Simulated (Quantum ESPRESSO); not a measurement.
# DyN under changes of volume

One of the cells (14.751 Å³/atom); the others are scaled copies at fixed shape and fractional positions:

```
Dy N
1.0
     0.00000    2.45250    2.45250
     2.45250    0.00000    2.45250
     2.45250    2.45250    0.00000
Dy N
1 1
Cartesian
  0.0000 0.0000 0.0000
  2.4525 2.4525 2.4525
```

| Item | Value |
| --- | --- |
| Program | Quantum ESPRESSO 7.5 |
| Functional | PBEsol |
| Potentials or basis | SSSP 1.3 efficiency PBE |
| Cutoff | 816 eV |
| Density cutoff | 6531 eV |
| k mesh | 9 × 9 × 9 |
| Occupations | fermi-dirac, width 0.05 eV |
| Spin | collinear spin, ferromagnetic start |
| Starting moments | [5.0, 0.0] μB |

| volume (Å³/atom) | energy over the lowest point (meV/atom) | pressure (GPa) |
| --- | --- | --- |
| 13.866 | 0.00 | -0.9 |
| 14.161 | 5.29 | -4.2 |
| 14.456 | 16.24 | -7.1 |
| 14.751 | 32.25 | -9.7 |
| 15.046 | ? | ? |
| 15.341 | 77.29 | -14.0 |
| 15.636 | 105.34 | -15.8 |

What does the run at 15.046 Å³/atom give?

Energy over the lowest point 52.76 meV/atom; pressure -12.0 GPa.

Worked out: A Birch-Murnaghan fit of order 3 (a polynomial in V^(-2/3)) to the other rows has its minimum at 13.77 Å³/atom, just outside them, with B0 = V·E''(V) = 168 GPa and B' = 4.5. It gives 52.77 meV/atom at 15.046 Å³/atom, against the run's 52.76, and -dE/dV = -12.3 GPa, against -12.0.

Energies are extrapolated to zero smearing.

Caveats: the potentials were made for another functional, which shifts forces and pressure; the magnetic or orbital state may not be the lowest; without U or exact exchange the f levels are misplaced, which can close gaps and shift moments and volumes.

Timing: 7 timed runs behind this (PBEsol single point; inputs of 2 atoms) took 2 to 3 min of wall time each (median 2.8 min), on 2 MPI ranks of Intel Xeon Platinum 8175M (Skylake/Cascade Lake). Launch command: `OMP_NUM_THREADS=1 mpirun -n 2 pw.x -nk 2 -in pw.in > pw.out`. The hosts were shared with other jobs.
